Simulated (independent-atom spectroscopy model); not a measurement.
Simulated microprobe data: single-scattering Monte Carlo (8000 tracks, Dirac elastic cross sections, Joy-Luo stopping), k-ratios against notional pure-element standards, absorption on the way out, no fluorescence or Coster-Kronig feeding. H to Be give no line.

Task: At 10 keV and take-off angle 40° a compound of density 6.757 g/cm³ gives the k-ratios Ag Lα 0.270, Sb Lα 0.287, Se Lα 0.341. It holds only these elements. What is its simplest formula?

Result: The composition follows by iterating the matrix correction: AgSbSe₂, with mass fractions Ag 27.8 %, Sb 31.4 %, Se 40.7 %. The matrix corrections, mass fraction over k-ratio, are Ag 1.03, Sb 1.09, Se 1.19; the escaping fractions of the generated X-rays are Ag 0.91, Sb 0.91, Se 0.70.

Run: 0.48 s of CPU time on 1 thread of Intel(R) Xeon(R) Processor @ 2.60GHz (shared host), peak memory 0.87 GiB. The time includes the standards where they had not yet been cached.
